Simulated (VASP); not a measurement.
**MoRh3: equation of state with PBE**

MoRh3:

```
CELL_PARAMETERS angstrom
2.77292 0.00000 0.00000
-1.38646 2.40142 0.00000
0.00000 0.00000 8.82808
ATOMIC_POSITIONS crystal
Rh 0.66667 0.33333 0.75467
Rh 0.66667 0.33333 0.24533
Rh 0.00000 0.00000 0.50000
Mo 0.00000 0.00000 0.00000
```

The cell comes from a database or a generator and needn't be the stable form of this composition.

| Property | Result |
| --- | --- |
| Program | VASP 6.6.1 |
| Task | equation of state |
| Functional | PBE |
| Potentials or basis | VASP PAW PBE potentials, release 64 (Rh_pv, Mo_sv) |
| Cutoff | 520 eV |
| k mesh | 11 × 11 × 3 |
| Occupations | fermi-dirac, width 0.05 eV |
| Spin | no spin polarisation |
| Further INCAR settings | ALGO = Normal; EDIFF = 1e-07; NBANDS = 38 |

The equilibrium volume is 14.48 Å³/atom. The bulk modulus at fixed shape and positions is 256 GPa and the pressure derivative of the bulk modulus is 4.9.

Energy against volume, from the lowest point:
```tsv
volume (Å³/atom)	energy (meV/atom)
13.815	26.63
14.109	7.76
14.402	0.00
14.696	2.12
14.990	12.99
15.284	31.61
15.578	57.09
```

All runs of the series together: 4.7 min on 1 thread of Intel(R) Xeon(R) 6975P-C (Granite Rapids), on a shared host.

Caveat: the cell was scaled at fixed shape and fractional positions, which overstates the stiffness of a crystal with free parameters, most of all of layers and chains.
